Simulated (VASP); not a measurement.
MnO:

```
CELL_PARAMETERS angstrom
0.00000 2.22200 2.22200
2.22200 0.00000 2.22200
2.22200 2.22200 0.00000
ATOMIC_POSITIONS crystal
Mn 0.00000 0.00000 0.00000
O 0.50000 0.50000 0.50000
```

Base run:

```yaml
Program: VASP 6.6.1
Functional: LDA
Potentials_or_basis: VASP PAW LDA potentials, release 64 (Mn_pv, O)
Cutoff: 520 eV
k_mesh: 7 × 7 × 7
Occupations: gaussian, width 0.05 eV
Spin: collinear spin, random start
Starting_moments: "[-4.67, 0.0] μB"
Hubbard_terms: Mn d U = 5 eV
```

Its results: band gap on the k mesh 0.52 eV, indirect (least direct gap 2.73 eV); pressure -4.3 GPa.

Task: The run is repeated on the same cell with these changes: spin from collinear spin, random start to no spin polarisation; further incar settings from ALGO = Fast; EDIFF = 1e-06 to ALGO = Fast; EDIFF = 1e-06; NBANDS = 16. What comes out?

Result: Band gap on the k mesh none (metal or under the smearing width); pressure -39.1 GPa.

Caveats: an odd mesh through Γ misses points on the zone boundary, where band edges often lie (some runs); a cell with one magnetic atom can't hold antiferromagnetic order, which such compounds often take (some runs); the pressure on the cell as given is tens of GPa (some runs); an odd number of electrons without spin polarisation forces a metal (some runs); a magnetic or distorted state may lie lower (some runs); U without spin polarisation on a metal has little footing (some runs).

Cost: of two timed runs behind this (LDA+U single point; inputs of 2 atoms), the shorter needed 5.1 s of wall time and the longer 8.6 s, on one MPI rank of Intel Xeon Platinum 8559C (Emerald Rapids). Launch command: `mpirun -np 1 vasp_std > vasp.out`. The hosts were shared, so the times are rough.
